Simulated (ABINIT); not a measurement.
## Si: relaxation of cell and atoms with LDA

The system is Si.

```xyz
2
Lattice="0.0000 2.7219 2.7219 2.7219 0.0000 2.7219 2.7219 2.7219 0.0000" Properties=species:S:1:pos:R:3 pbc="T T T"
Si    2.7219    2.7219    2.7219
Si    4.0828    4.0828    4.0828
```

* Program: ABINIT 10.8.3 (patched build)
* Task: relaxation of cell and atoms
* Functional: LDA
* Potentials or basis: PseudoDojo NC SR LDA v0.4.1 standard
* Cutoff: 435 eV
* k mesh: 6 × 6 × 6
* Occupations: fermi-dirac, width 0.05 eV
* Spin: no spin polarisation
* Cell freedom (optcell): 2
* Optimiser (ionmov): 2
* Cutoff smearing ecutsm (Ha): 0.5
* Force stop (Ha/bohr): 2e-05

```yaml
Relaxed_volume: 19.64 Å³/atom
Relaxed_cell: a = 3.815 Å, b = 3.815 Å, c = 3.815 Å, α = 60.00°, β = 60.00°, γ = 60.00°
Space_group_after_relaxing_to_0.05_Å: Fd-3m (No. 227)
Energy_gained_by_relaxing: 4.1 meV/atom
Ionic_steps: 4
Pressure_after_relaxing: 0.0 GPa
Band_gap_on_the_k_mesh: 0.58 eV, indirect (least direct gap 2.54 eV)
```

Step by step:
| step | energy change (eV) | largest force (eV/Å) | pressure (GPa) | volume (Å³) |
| --- | --- | --- | --- | --- |
| 1 | 0.0000 | 0.0000 | -2.43 | 40.33 |
| 2 | -0.0039 | 0.0000 | -1.78 | 40.03 |
| 3 | -0.0082 | 0.0000 | 0.07 | 39.24 |
| 4 | -0.0082 | 0.0000 | 0.00 | 39.27 |

Final structure:
```yaml
crystal:
  lattice:
    - [0.00000, 2.69784, 2.69784]
    - [2.69784, 0.00000, 2.69784]
    - [2.69784, 2.69784, 0.00000]
  atoms:
    - { symbol: Si, position: [0.50000, 0.50000, 0.50000] }
    - { symbol: Si, position: [0.75000, 0.75000, 0.75000] }
```

Wall time 9.8 s on 1 thread of Intel(R) Xeon(R) Processor @ 2.70GHz (shared host), peak memory 0.06 GiB.

A k mesh can miss the band edges.
